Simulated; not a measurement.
# Ga2AsP: the cost of one run

Method: DFT PBEsol, scalar-relativistic, plane waves, PAW.

2 further runs of the same task are left out: 2 set aside as unsound or not needed. Runs told in other sessions of the task aren't counted.

**1. Starting point**

Symmetry: R3m, No. 160, trigonal system. The conventional cell has a = 3.922 Å, b = 3.922 Å, c = 19.226 Å, α = 90.00°, β = 90.00°, γ = 120.00°. Ga (site symmetry 3m) has 3 P at 2.39 Å and 1 As at 2.45 Å in its first shell of neighbours. Ga (site symmetry 3m) is surrounded by 1 P at 2.36 Å and 3 As at 2.42 Å. Around P (site symmetry 3m) lie 4 Ga at 2.36 to 2.39 Å. Around As (site symmetry 3m) lie 4 Ga at 2.42 to 2.45 Å.

Structure file:

```
Ga P As
1.0
    -1.96108   -3.39669    0.00000
     1.96108   -3.39669    0.00000
     0.00000    0.00000   19.22588
Ga P As
6 3 3
Cartesian
  0.0000 -6.7934 19.1779
  0.0000 -2.2645 6.3606
  0.0000 -4.5289 12.7693
  0.0000 -6.7934 9.6625
  0.0000 -2.2645 16.0711
  0.0000 -4.5289 3.2539
  0.0000 -6.7934 12.0183
  0.0000 -2.2645 18.4269
  0.0000 -4.5289 5.6097
  0.0000 -6.7934 2.3995
  0.0000 -2.2645 8.8082
  0.0000 -4.5289 15.2168
```

It goes back to an entry of the Materials Project, which need not be the stable form.

It is built from the cell relaxed beforehand with the same method (21.34 Å³/atom).

**2. The reference cell**

The cell is repeated 3 times, 12 atoms in all. The reference gives a free energy of -39122.6247 eV, pressure -0.01 GPa, largest force 0.002 eV/Å and gap on the mesh 0.95 eV. It was computed beforehand with the settings of the runs below.

**3. Setting up a stacking-fault curve**

The cut lies on the cell's a–b face, a (0 0 -1) plane of area 13.32 Å², between layers 2.45 Å apart (Ga below, As above); the cell is 19.2 Å thick. Vector c is tilted by f times 1·a + 0·b (length 3.922 Å) with the atoms' Cartesian places fixed: one unrelaxed fault per cell.

**4. f = 0.200**

Input file input.yaml:

```yaml
crystal:
  lattice:
    - [-1.9610798119, -3.3966898719, 0.0]
    - [1.9610798119, -3.3966898719, 0.0]
    - [-0.3922159624, -0.6793379744, 19.2258830465]
  atoms:
    - { symbol: Ga, position: [0.8793893234, 1.0, 0.603053383] }
    - { symbol: Ga, position: [0.1460559901, 0.3333333333, 0.9363867164] }
    - { symbol: Ga, position: [0.6127226567, 0.6666666667, 0.2697200497] }
    - { symbol: Ga, position: [0.9783742723, 1.0, 0.1081286384] }
    - { symbol: Ga, position: [0.245040939, 0.3333333333, 0.4414619718] }
    - { symbol: Ga, position: [0.5117076056, 0.6666666667, 0.7747953051] }
    - { symbol: P, position: [0.9538678104, 1.0, 0.2306609481] }
    - { symbol: P, position: [0.220534477, 0.3333333333, 0.5639942815] }
    - { symbol: P, position: [0.4872011437, 0.6666666667, 0.8973276148] }
    - { symbol: As, position: [0.8539285959, 1.0, 0.7303570204] }
    - { symbol: As, position: [0.3205952626, 0.3333333333, 0.0636903538] }
    - { symbol: As, position: [0.5872619292, 0.6666666667, 0.3970236871] }
basis:
  ecutwfc: 420
kpoints:
  mp_grid: { grid: [8, 8, 2] }
hamiltonian:
  xc: pbesol
scf:
  occupations: { method: gaussian, width: 0.05 }
output:
  forces: true
  stress: true
  eigenvalues: true
  write_density: true
  write_potential: true
  elf: true
  volumetric_format: npy
```

Started as:

```bash
$ dft run input.yaml --threads 2 --pin off --max-ram 5120MiB --backend cpu --events-out ev --progress --plain --runs-dir out
```

Q: Estimate wall time and peak memory on 2 threads of Intel Xeon 6975P-C (Granite Rapids), shared host.

About 43 s, with a peak of 1.2 GiB.
